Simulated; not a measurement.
## CdSe: stiffness from a series of strains

```xyz
2
Lattice="0.0000 3.0703 3.0703 3.0703 0.0000 3.0703 3.0703 3.0703 0.0000" Properties=species:S:1:pos:R:3 pbc="T T T"
Cd    0.0000    0.0000    0.0000
Se    1.5351    1.5351    1.5351
```

Atoms are numbered in the order listed.

The cell is the one relaxed in the Materials Project (mp-2691), not relaxed further here; entries there can be hypothetical.

These are results of an electronic-structure code, DFT, LDA, all-electron LAPW, scalar-relativistic, not measurements.

Settings: a Γ-centred 8×8×8 k mesh, Fermi–Dirac smearing of 0.03 eV, basis error target 1 meV/atom, no spin polarisation.

The strain is applied along the Cartesian axes of the cell as listed (γ is the engineering shear, twice εxy = εyz = εzx). Fractional coordinates are held (clamped ions).

σ is the change of stress from the unstrained cell, whose pressure is -3.25 GPa (positive in compression); in σ tension is positive, so slopes are stress–strain coefficients at that pressure.

Only quantities that a quadratic follows smoothly over the whole series are listed; rougher ones are left out.

```csv
γ,σxy (GPa)
-0.0300,-1.26
-0.0200,-0.82
0.0000,0.00
0.0100,0.37
0.0200,0.73
0.0300,1.07
```

Question: Fit the series and read off the stiffness at zero strain.

Answer: Least-squares fits y = p0 + p1 x + p2 x² to the rows give σxy (GPa): p1 = 38.8, p2 = -100. So C44 (clamped ions) = 39 GPa.

Question: One run, at γ = -0.0100, is withheld. Predict its row.

Answer: The fits give -0.40; the run gave -0.40.

Time and hardware: 7 timed runs behind this (inputs of 2 atoms) needed 25 to 41 s of wall time each (median 26 s), on one thread of Arm Neoverse V1 or Intel Xeon Platinum 8488C (Sapphire Rapids). Launch command: `dft run input.yaml --threads 1 --pin off --max-ram 3072MiB --backend cpu --events-out ev --progress --plain --runs-dir out`. The hosts were shared with other jobs. The program was a development build.
